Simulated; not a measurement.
## BiF3, one cell by several methods

```xyz
4
Lattice="0.0000 2.8825 2.8825 2.8825 0.0000 2.8825 2.8825 2.8825 0.0000" Properties=species:S:1:pos:R:3 pbc="T T T"
Bi    0.0000    0.0000    0.0000
F     1.4412    1.4412    1.4412
F     2.8825    2.8825    2.8825
F     4.3237    4.3237    4.3237
```

Atoms are numbered in the order listed.

The cell is the one relaxed in the Materials Project (mp-23301), not relaxed further here; entries there can be hypothetical.

No spin–orbit coupling, which matters for the heavy atoms here.

All numbers are computed: DFT, r2SCAN, PAW with the program's default frozen-core files, scalar-relativistic; DFT, r2SCAN, all-electron LAPW, scalar-relativistic.

For PAW: a Γ-centred 8×8×8 k mesh, Fermi–Dirac smearing of 0.02 eV, cutoff 500 eV, no spin polarisation; the PAW files were made with PBE, and the program remakes their frozen cores for this functional. LAPW targets a basis error of 1 meV/atom. The runs share mesh, smearing and spin set-up. Plane-wave (PAW) pressures include the program's estimate of the Pulay term.

Stress and pressure are positive in compression.

Levels count from the top of the valence band.

PAW results:

```json
{"quantity": "pressure (GPa)", "PAW": "-4.06"}
{"quantity": "band gap (eV)", "PAW": "4.653"}
{"quantity": "highest filled level at X (eV)", "PAW": "-0.155"}
{"quantity": "lowest empty level at X (eV)", "PAW": "5.279"}
{"quantity": "highest filled level at W (eV)", "PAW": "0.000"}
{"quantity": "lowest empty level at W (eV)", "PAW": "6.214"}
```

Problem. What does full-potential LAPW give for the same quantities?

Solution. 
```csv
quantity,LAPW
pressure (GPa),-4.10
band gap (eV),4.652
highest filled level at X (eV),-0.154
lowest empty level at X (eV),5.277
highest filled level at W (eV),0.000
lowest empty level at W (eV),6.212
```

Two timed runs behind this (inputs of 4 atoms) took 24 s of wall time each, on one thread (processor not recorded). The program was a development build.
